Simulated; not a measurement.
# AlAs (F-43m): convergence with ecutrho ratio

Aim: find how far ecutrho ratio must go before the results for AlAs settle, at PBE. This setting moves, with any that are tied to it; all else stays.

Everything below comes from runs of the program. Logs are shortened: lines on timing, memory, paths and dates and some standing lists are left out, and cuts for length are marked.

## (1) Starting point

It takes space group F-43m (No. 216, cubic). Conventional cell: a = 5.661 Å, b = 5.661 Å, c = 5.661 Å, α = 90.00°, β = 90.00°, γ = 90.00°. As (site symmetry -43m) has 4 Al at 2.45 Å as nearest neighbours. Al (site symmetry -43m) has 4 As at 2.45 Å as nearest neighbours.

## (2) With ecutrho ratio 4

input.yaml

```yaml
crystal:
  lattice:
    - [0.0, 2.8304, 2.8304]
    - [2.8304, 0.0, 2.8304]
    - [2.8304, 2.8304, 0.0]
  atoms:
    - { symbol: As, position: [0.75, 0.75, 0.75] }
    - { symbol: Al, position: [0.0, 0.0, 0.0] }
hamiltonian:
  xc: pbe
  pseudopotentials: { kind: nc_fr, accuracy: standard }
magnetization:
  noncollinear: true
  spin_orbit: true
kpoints:
  mp_grid: { grid: [7, 7, 7] }
scf:
  occupations: { method: gaussian, width: 0.1 }
output:
  forces: true
  stress: true
  eigenvalues: true
basis:
  ecutrho_ratio: 4
```

Potentials or basis: PseudoDojo standard (PBE files).

Run with:

```console
> dft run input.yaml --threads 2 --pin off --max-ram 5632MiB --backend cpu --events-out ev --progress --plain --runs-dir out
```

What it wrote:

```text
Warning: RAYON_NUM_THREADS=2 ignored (pool sized by the plan → 2); use --threads N
Engine: dft, x86_64-unknown-linux-gnu
Pseudopotentials: kind: nc_fr
Pseudopotential: As, nc_fr, valence charge 15, recommended cutoff 1142.878222 eV (normal), As.nc_fr.paw (PseudoDojo's, or run here from an input of PseudoDojo's; its table is named by hamiltonian.pseudopotentials.accuracy)
Pseudopotential: Al, nc_fr, valence charge 3, recommended cutoff 544.227725 eV (normal), Al.nc_fr.paw (PseudoDojo's, or run here from an input of PseudoDojo's; its table is named by hamiltonian.pseudopotentials.accuracy)
Functional definition: PBE
  parameter kappa = 0.804
  parameter beta = 0.06672455060314922
  exchange = pbe_x(kappa = kappa, mu = beta*pi^2/3)
  correlation = pbe_c(beta = beta)
non-collinear run that drives no moment, with spin-orbit: no starting moment large enough to seed its density (crystal.atoms[].spin), no starting occupations that ask for one, no magnetisation constraint and no magnetic field, so the semilocal B_xc is pinned to zero
Crystal: 2 atoms, lattice volume = 45.350 Å³
Basis set: ecut = 1142.878222 eV, 3943 PW (Γ), exchange–correlation on 90×90×90 points (8 copies of the dense FFT grid, shifted against one another)
Bands: 26, of which v1, the nominal top of the filled ones, is band 18 counted from 1 (17 counted from 0)
Symmetry: 24 space group operations + 24 with time reversal
Magnetic group: BNS 216.75 (UNI 1577), of the structure as read, at distance tolerance 3.6e-5 Å
k-points: 20 of 343 (time reversal used)
Projection manifold: j_resolved (fully-relativistic pseudo-atomic orbitals)
Non-local potential: As, projectors of the file, l = 0: 2, l = 1: 4, l = 2: 4
Non-local potential: Al, projectors of the file, l = 0: 2, l = 1: 4, l = 2: 4
Initial density: superposition of atomic densities (chi_scale 0.1, normalization cell, long waves kept (reshape's long-wave potential 0.00 eV rms))
Initial wavefunctions: pseudopotential atomic-orbital guess
Functional: x = pbe(κ = 0.804, μ = 0.2195149727645171), c = pbe(β = 0.06672455060314922)
SCF iter   1: F=—  HF=-2949.692954 eV  |F-HF|=—  |Δ(HF+E_count)|=         —  Δρ=3.68e-2  dr2=6.46e-1  dr2_m=0.00e0 (ungated)  ethr=3.10e-3  |M|=0.00e0 ∫|m|=0.00e0 μB  |m|>n=0.0e0 m-floor=0.0e0 τ_xc=0.0e0  β_m=0.30  ⟨swp⟩=8.2  Hψ=3470  notcnv=0
preconditioner: auto → none  [insulator: Δε(μ)=1.796 eV  Ē_g=10.087 eV  σ=0.100 eV  W_gap=1.00  n_scr=14 (ndim 8)  ℏωp=15.6 eV  f_vac=0.000  D(μ)=0.00/eV (n_scr^D=0)  ε∞_Penn≈3.4]
SCF iter   2: F=—  HF=-2949.598299 eV  |F-HF|=—  |Δ(HF+E_count)|=   9.47e-2  Δρ=2.42e-2  dr2=2.39e-1  dr2_m=0.00e0 (ungated)  ethr=3.10e-3  |M|=0.00e0 ∫|m|=0.00e0 μB  |m|>n=0.0e0 m-floor=0.0e0 τ_xc=0.0e0  β_m=0.52  ⟨swp⟩=1.0  Hψ=680  notcnv=0  defer=2
SCF iter   3: F=—  HF=-2949.563115 eV  |F-HF|=—  |Δ(HF+E_count)|=   3.52e-2  Δρ=4.34e-3  dr2=5.65e-3  dr2_m=0.00e0 (ungated)  ethr=1.33e-3  |M|=0.00e0 ∫|m|=0.00e0 μB  |m|>n=0.0e0 m-floor=0.0e0 τ_xc=0.0e0  β_m=0.55  ⟨swp⟩=2.8  Hψ=672  notcnv=0  defer=61
SCF iter   4: F=—  HF=-2949.564055 eV  |F-HF|=—  |Δ(HF+E_count)|=   9.40e-4  Δρ=1.39e-3  dr2=2.33e-4  dr2_m=0.00e0 (ungated)  ethr=3.14e-5  |M|=0.00e0 ∫|m|=0.00e0 μB  |m|>n=0.0e0 m-floor=0.0e0 τ_xc=0.0e0  β_m=0.76  ⟨swp⟩=2.4  Hψ=749  notcnv=0  defer=64
SCF iter   5: F=—  HF=-2949.564089 eV  |F-HF|=—  |Δ(HF+E_count)|=   3.33e-5  Δρ=3.26e-4  dr2=1.63e-5  dr2_m=0.00e0 (ungated)  ethr=1.29e-6  |M|=0.00e0 ∫|m|=0.00e0 μB  |m|>n=0.0e0 m-floor=0.0e0 τ_xc=0.0e0  β_m=0.71  ⟨swp⟩=2.0  Hψ=792  notcnv=0  defer=64
SCF iter   6: F=—  HF=-2949.564015 eV  |F-HF|=—  |Δ(HF+E_count)|=   7.33e-5  Δρ=4.62e-5  dr2=3.86e-7  dr2_m=0.00e0 (ungated)  ethr=9.03e-8  |M|=0.00e0 ∫|m|=0.00e0 μB  |m|>n=0.0e0 m-floor=0.0e0 τ_xc=0.0e0  β_m=0.79  ⟨swp⟩=2.4  Hψ=772  notcnv=0  defer=64
SCF iter   7: F=-2949.564015 eV  HF=-2949.564015 eV  |F-HF|=1.74e-9  |Δ(HF+E_count)|=   5.88e-8  Δρ=8.96e-6  dr2=1.09e-8  dr2_m=0.00e0 (ungated)  ethr=5.56e-10  |M|=0.00e0 ∫|m|=0.00e0 μB  |m|>n=0.0e0 m-floor=0.0e0 τ_xc=0.0e0  ⟨swp⟩=11.4  Hψ=2688  notcnv=0
SCF 1 converged in 7 iterations: F = -2949.564015 eV  dr2 = 1.09e-8
SCF converged after 7 iterations
Magnetization: |M| = 0.0000 μB,  M = (+0.0000, +0.0000, +0.0000) μB
Absolute magnetization: 0.0000 μB (∫|m|)
  site 0: m = (+0.0000, +0.0000, +0.0000) μB, |m| = 0.0000 μB  (R = 1.01 Å)
  site 1: m = (+0.0000, +0.0000, +0.0000) μB, |m| = 0.0000 μB  (R = 1.01 Å)
Free energy (F): -2949.564015 eV
Harris-Foulkes:  -2949.564015 eV  (|F-HF|=1.74e-9)
Internal energy: -2949.564015 eV  (E = F + TS)
E sigma→0 (E₀):  -2949.564015 eV
Fermi energy:    7.323723 eV
--- Per-component energies (eV) ---
  E_band       = -264.561730
  E_kinetic    = 2095.322815
  E_local      = -2521.045754  (includes V_loc(G=0)·N_el)
  E_nonlocal   = -1410.468382
  E_hartree    = 1019.037182
  E_xc         = -676.073817
  E_vxc        = -466.442512  (∫ρ·V_xc dr)
  E_ewald      = -1456.336059
  E_smearing   = -0.000000  (= −TS)
  E_closure    = -0.000000  (closes the sum)
  Σ components = -2949.564015   (vs F -2949.564015, Δ=0.00e0)
--- Forces (eV/Å), atoms counted from 1 ---
  atom   1  As     0.00000000    -0.00000000     0.00000000
  atom   2  Al    -0.00000000     0.00000000    -0.00000000
  max |Σ_I F_I| component: 2.08e-17 eV/Å
--- Stress (GPa, compression-positive) ---
        2.604961       0.000000       0.000000
        0.000000       2.604961       0.000000
       -0.000000       0.000000       2.604961
  P = ⅓ Tr σ = 2.6050 GPa (26.050 kbar)
--- Band table (eV; the first three rows and the last of 20) ---
  k-point 0: bands = ["-28.3630", "-28.3630", "-28.3630", "-28.3630", "-27.6404", "-27.6404", "-27.6335", "-27.6335", "-27.6335", "-27.6335", "-5.3646", "-5.3646", "6.3035", "6.3035", "6.6026", "6.6026", "6.6026", "6.6026", "8.5517", "8.5517", "10.7779", "10.7779", "10.8106", "10.8106", "10.8106", "10.8106"]
  k-point 1: bands = ["-28.3629", "-28.3629", "-28.3628", "-28.3628", "-27.6403", "-27.6403", "-27.6335", "-27.6335", "-27.6333", "-27.6333", "-5.1662", "-5.1662", "4.7831", "4.7831", "6.2106", "6.2106", "6.3949", "6.3951", "9.3307", "9.3307", "11.1326", "11.1326", "11.1624", "11.1658", "11.3997", "11.3997"]
  k-point 2: bands = ["-28.3628", "-28.3628", "-28.3625", "-28.3625", "-27.6399", "-27.6399", "-27.6336", "-27.6336", "-27.6329", "-27.6329", "-4.6332", "-4.6332", "2.6140", "2.6140", "5.8503", "5.8503", "6.0286", "6.0288", "9.0098", "9.0098", "11.4104", "11.4104", "11.4367", "11.4407", "13.4770", "13.4770"]
  k-point 19: bands = ["-28.3626", "-28.3624", "-28.3622", "-28.3621", "-27.6396", "-27.6392", "-27.6331", "-27.6330", "-27.6328", "-27.6328", "-3.4221", "-3.4205", "1.3837", "1.4542", "3.0694", "3.1726", "4.1724", "4.2147", "10.0019", "10.0378", "12.0209", "12.0824", "12.8179", "12.8542", "13.3234", "13.3512"]
```

Wall time 15 s (2 threads of Intel Xeon at 2.50GHz (Skylake/Cascade Lake), shared host); peak memory 0.61 GiB.

What came out:

* Free energy: -2949.5640 eV
* Pressure: 2.6 GPa
* Band gap on the k mesh: 1.45 eV, indirect (least direct gap 1.95 eV)

## (3) With ecutrho ratio 5

input.yaml, as its differences from that of step 2:

```diff
@@ -23,2 +23,2 @@
 basis:
-  ecutrho_ratio: 4
+  ecutrho_ratio: 5
```

Potentials or basis: PseudoDojo standard (PBE files).

Run with:

```console
> dft run input.yaml --threads 2 --pin off --max-ram 5632MiB --backend cpu --events-out ev --progress --plain --runs-dir out
```

Run time: 15 s. Hardware: 2 threads of Intel Xeon at 2.50GHz (Skylake/Cascade Lake), shared host; peak memory 0.65 GiB.

What came out:

| Quantity | Value |
| --- | --- |
| Free energy | -2949.5640 eV |
| Pressure | 2.6 GPa |
| Band gap on the k mesh | 1.45 eV, indirect (least direct gap 1.95 eV) |

## (4) With ecutrho ratio 6

input.yaml, as its differences from that of step 3:

```diff
@@ -23,2 +23,2 @@
 basis:
-  ecutrho_ratio: 5
+  ecutrho_ratio: 6
```

Run with:

```console
> dft run input.yaml --threads 2 --pin off --max-ram 5632MiB --backend cpu --events-out ev --progress --plain --runs-dir out
```

Wall time 17 s (2 threads of Intel Xeon at 2.50GHz (Skylake/Cascade Lake), shared host); peak memory 0.74 GiB.

What came out:

* Free energy: -2949.5640 eV
* Pressure: 2.6 GPa
* Band gap on the k mesh: 1.45 eV, indirect (least direct gap 1.95 eV)

## (5) With ecutrho ratio 8

input.yaml, as its differences from that of step 4:

```diff
@@ -23,2 +23,2 @@
 basis:
-  ecutrho_ratio: 6
+  ecutrho_ratio: 8
```

Run with:

```console
> dft run input.yaml --threads 2 --pin off --max-ram 5632MiB --backend cpu --events-out ev --progress --plain --runs-dir out
```

Wall time 18 s (2 threads of Intel Xeon at 2.50GHz (Skylake/Cascade Lake), shared host); peak memory 0.83 GiB.

Results (log left out):

```yaml
Free_energy: -2949.5640 eV
Pressure: 2.6 GPa
Band_gap_on_the_k_mesh: 1.45 eV, indirect (least direct gap 1.95 eV)
```

## (6) With ecutrho ratio 10

input.yaml, as its differences from that of step 5:

```diff
@@ -23,2 +23,2 @@
 basis:
-  ecutrho_ratio: 8
+  ecutrho_ratio: 10
```

Potentials or basis: PseudoDojo standard (PBE files).

Run with:

```console
> dft run input.yaml --threads 2 --pin off --max-ram 5632MiB --backend cpu --events-out ev --progress --plain --runs-dir out
```

Wall time 19 s (2 threads of Intel Xeon at 2.50GHz (Skylake/Cascade Lake), shared host); peak memory 0.96 GiB.

The run converged. Its results:

```yaml
Free_energy: -2949.5640 eV
Pressure: 2.6 GPa
Band_gap_on_the_k_mesh: 1.45 eV, indirect (least direct gap 1.95 eV)
```

## (7) With ecutrho ratio 12

input.yaml, as its differences from that of step 6:

```diff
@@ -23,2 +23,2 @@
 basis:
-  ecutrho_ratio: 10
+  ecutrho_ratio: 12
```

Run with:

```console
> dft run input.yaml --threads 2 --pin off --max-ram 5632MiB --backend cpu --events-out ev --progress --plain --runs-dir out
```

Run time: 19 s. Hardware: 2 threads of Intel Xeon at 2.50GHz (Skylake/Cascade Lake), shared host; peak memory 1.1 GiB.

It converged, with:

```
Free energy            : -2949.5640 eV
Pressure               : 2.6 GPa
Band gap on the k mesh : 1.45 eV, indirect (least direct gap 1.95 eV)
```

## (8) Result

| ecutrho ratio | energy less the tightest run, at zero smearing (meV/atom) | SCF cycles | CPU time (s) | peak memory (GiB) |
| --- | --- | --- | --- | --- |
| 4 | 0.00 | 7 | 28 | 0.61 |
| 5 | 0.00 | 7 | 28 | 0.65 |
| 6 | 0.00 | 7 | 32 | 0.74 |
| 8 | 0.00 | 7 | 32 | 0.83 |
| 10 | 0.00 | 7 | 35 | 0.96 |
| 12 | 0.00 | 7 | 36 | 1.1 |

Against the tightest run, the energy stays within 1 meV/atom from 4 on. The tightest run that finished is the yardstick and may itself not be fully converged.

Caveats: odd divisions of the mesh miss points on the zone boundary, where band edges often lie, so the gap on the mesh can be too wide.
